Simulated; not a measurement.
input.yaml

```yaml
crystal:
  lattice:
    - [3.8594660815, 0.0, 0.0]
    - [-1.9297330408, 3.3423956716, 0.0]
    - [0.0, 0.0, 7.2857883604]
  atoms:
    - { symbol: Pt, position: [0.3333333333, 0.6666666667, 0.25] }
    - { symbol: Pt, position: [0.6666666667, 0.3333333333, 0.75] }
    - { symbol: Pb, position: [0.0, 0.0, 0.0] }
    - { symbol: Pb, position: [0.0, 0.0, 0.5] }
basis:
  ecutwfc: 420
kpoints:
  mp_grid: { grid: [12, 12, 6] }
  band_path:
    path:
      - [[0.0, 0.0, 0.0], [0.5, 0.0, 0.0], [0.33333333, 0.33333333, 0.0], [0.0, 0.0, 0.0], [0.0, 0.0, 0.5], [0.5, 0.0, 0.5], [0.33333333, 0.33333333, 0.5], [0.0, 0.0, 0.5]]
      - [[0.5, 0.0, 0.5], [0.5, 0.0, 0.0]]
      - [[0.33333333, 0.33333333, 0.5], [0.33333333, 0.33333333, 0.0]]
    npoints: 14
hamiltonian:
  xc: pbe
scf:
  occupations: { method: gaussian, width: 0.1 }
  n_extra_bands: 10
output:
  forces: true
  stress: true
  eigenvalues: true
  populations: true
  dos: { projected: true, de: 0.02, nscf_kmesh: { grid: [18, 18, 9] } }
  bader: true
  write_density: true
  write_potential: true
  elf: true
  volumetric_format: npy
```

Command:
```bash
dft run input.yaml --threads 1 --pin off --max-ram 2560MiB --backend cpu --events-out ev --progress --plain --runs-dir out
```

Method: DFT PBE, scalar-relativistic, plane waves, PAW.

Abridged output (iterations and final results):

```
SCF iter   1: F=—  HF=-48858.638007 eV  |F-HF|=—  |Δ(HF+E_count)|=         —  Δρ=2.73e-3  dr2=7.47e-3  ethr=1.77e-3  ⟨swp⟩=7.7  Hψ=13925  notcnv=0  defer=75
SCF iter   2: F=—  HF=-48858.638786 eV  |F-HF|=—  |Δ(HF+E_count)|=   7.79e-4  Δρ=1.44e-3  dr2=2.11e-3  ethr=1.17e-5  ⟨swp⟩=2.5  Hψ=5484  notcnv=0  defer=91
SCF iter   3: F=—  HF=-48858.638765 eV  |F-HF|=—  |Δ(HF+E_count)|=   2.12e-5  Δρ=3.05e-4  dr2=1.17e-4  ethr=3.29e-6  ⟨swp⟩=2.3  Hψ=4216  notcnv=0  defer=91
SCF iter   4: F=—  HF=-48858.638752 eV  |F-HF|=—  |Δ(HF+E_count)|=   1.34e-5  Δρ=7.88e-5  dr2=9.67e-6  ethr=1.83e-7  ⟨swp⟩=2.1  Hψ=3807  notcnv=0  defer=91
SCF iter   5: F=—  HF=-48858.638751 eV  |F-HF|=—  |Δ(HF+E_count)|=   1.15e-6  Δρ=3.45e-5  dr2=1.86e-6  ethr=1.51e-8  ⟨swp⟩=2.6  Hψ=4182  notcnv=0  defer=91
SCF iter   6: F=-48858.638751 eV  HF=-48858.638751 eV  |F-HF|=6.54e-8  |Δ(HF+E_count)|=   2.32e-7  Δρ=8.98e-6  dr2=8.82e-8  ethr=1.56e-10  ⟨swp⟩=13.8  Hψ=25325  notcnv=0
SCF 1 converged in 6 iterations: F = -48858.638751 eV  dr2 = 8.82e-8
SCF converged after 6 iterations
Free energy (F): -48858.638751 eV
Harris-Foulkes:  -48858.638751 eV  (|F-HF|=6.54e-8)
Internal energy: -48858.629035 eV  (E = F + TS)
E sigma→0 (E₀):  -48858.633893 eV
Entropy (-TS):   -0.009716 eV (-2.429 meV/atom)
Fermi energy:    13.894850 eV
--- Per-component energies (eV) ---
  E_band       = -551.905736
  E_kinetic    = 1860.485716
  E_local      = -6134.707296  (includes V_loc(G=0)·N_el)
  E_nonlocal   = 1104.636882
  E_hartree    = 2374.103590
  E_xc         = -962.752711
  E_vxc        = -867.871107  (∫ρ·V_xc dr)
  E_paw        = -39728.766687  (= ΣΔE_a)
  E_vpaw       = -1262.667025  (= ΣTr[D̂ρ^β])
  E_aug_tail   = 0.000471  (compensation charges beyond the density's cutoff)
  E_ewald      = -7371.629000
  E_smearing   = -0.009716  (= −TS)
--- Forces (eV/Å), atoms counted from 1 ---
  atom   1  Pt     0.00000000     0.00000000     0.00000000
  atom   2  Pt     0.00000000     0.00000000     0.00000000
  atom   3  Pb     0.00000000     0.00000000     0.00000000
  atom   4  Pb     0.00000000     0.00000000     0.00000000
--- Stress (GPa, compression-positive) ---
        0.001685       0.000000       0.000000
        0.000000       0.001685       0.000000
        0.000000       0.000000       0.015030
  P = ⅓ Tr σ = 0.0061 GPa (0.061 kbar)
--- Band table (eV; the first three rows and the last of 76) ---
  k-point 0: bands = ["-83.6528", "-83.6527", "-37.9976", "-37.9953", "-37.8835", "-37.8835", "-37.8830", "-37.8830", "-2.9141", "-2.8583", "-2.8583", "-2.8428", "-2.8428", "-2.7924", "-2.7924", "-2.7313", "-2.7313", "-2.7161", "2.9208", "5.0451", "8.0275", "10.9988", "10.9988", "11.1682", "11.4069", "11.4069", "11.6063", "11.6063", "11.7365", "11.7365", "11.8279", "16.0220", "17.6120", "18.9072", "18.9072", "19.6466", "19.6466", "21.9543", "21.9543", "22.0005", "22.1721", "22.8665"]
  k-point 1: bands = ["-83.6528", "-83.6528", "-37.9975", "-37.9955", "-37.8834", "-37.8834", "-37.8831", "-37.8831", "-2.9009", "-2.8569", "-2.8569", "-2.8431", "-2.8431", "-2.7891", "-2.7891", "-2.7358", "-2.7358", "-2.7294", "3.0066", "4.7639", "8.4395", "11.0116", "11.0116", "11.0962", "11.3375", "11.3375", "11.6613", "11.6613", "11.7461", "11.7461", "11.8910", "15.0483", "18.4585", "18.9156", "18.9156", "19.5195", "19.5195", "21.3081", "22.1844", "22.1844", "22.7705", "23.0516"]
  k-point 2: bands = ["-83.6528", "-83.6528", "-37.9971", "-37.9959", "-37.8834", "-37.8834", "-37.8831", "-37.8831", "-2.8646", "-2.8532", "-2.8532", "-2.8448", "-2.8448", "-2.7792", "-2.7792", "-2.7656", "-2.7479", "-2.7479", "3.2610", "4.2082", "9.3404", "10.8370", "11.0522", "11.0522", "11.2238", "11.2238", "11.7323", "11.7323", "11.7643", "11.7643", "12.1171", "13.6850", "18.9580", "18.9580", "19.2736", "19.2736", "19.4561", "20.6909", "22.7228", "22.7228", "22.8928", "23.5170"]
  k-point 75: bands = ["-83.6527", "-83.6527", "-37.9958", "-37.9958", "-37.8874", "-37.8874", "-37.8872", "-37.8872", "-2.8633", "-2.8633", "-2.8145", "-2.8145", "-2.7519", "-2.7519", "-2.7489", "-2.7489", "-2.7389", "-2.7389", "5.6981", "5.6981", "9.4530", "9.4530", "10.6467", "10.6467", "11.2191", "11.2191", "11.8846", "11.8846", "12.6321", "12.6321", "12.8028", "12.8028", "12.9947", "12.9947", "16.7792", "16.7792", "18.9798", "18.9798", "20.3514", "20.3514", "26.2375", "26.2375"]
--- Löwdin populations: 4 sites ---
  site symbol q [e]
     0     Pt     17.9746
     1     Pt     17.9746
     2     Pb     13.9174
     3     Pb     13.9174
  spilling = 0.003373 (of n_electrons = 64.000000)
--- Bader charges: 4 sites ---
  site symbol charge [e]  shift [e]
     0     Pt     -0.6959     0.0000
     1     Pt     -0.6959     0.0000
     2     Pb      0.6959     0.0000
     3     Pb      0.6959     0.0000
  estimated error of the sums over rays = 4.1e-4 e
```

The calculation finished and met its thresholds.

Time: 60 s on 1 thread of Intel(R) Xeon(R) Platinum 8488C (Sapphire Rapids), with other jobs on the host, peak memory 0.77 GiB.

Spin–orbit coupling is left out, which can shift energies with elements as heavy as these.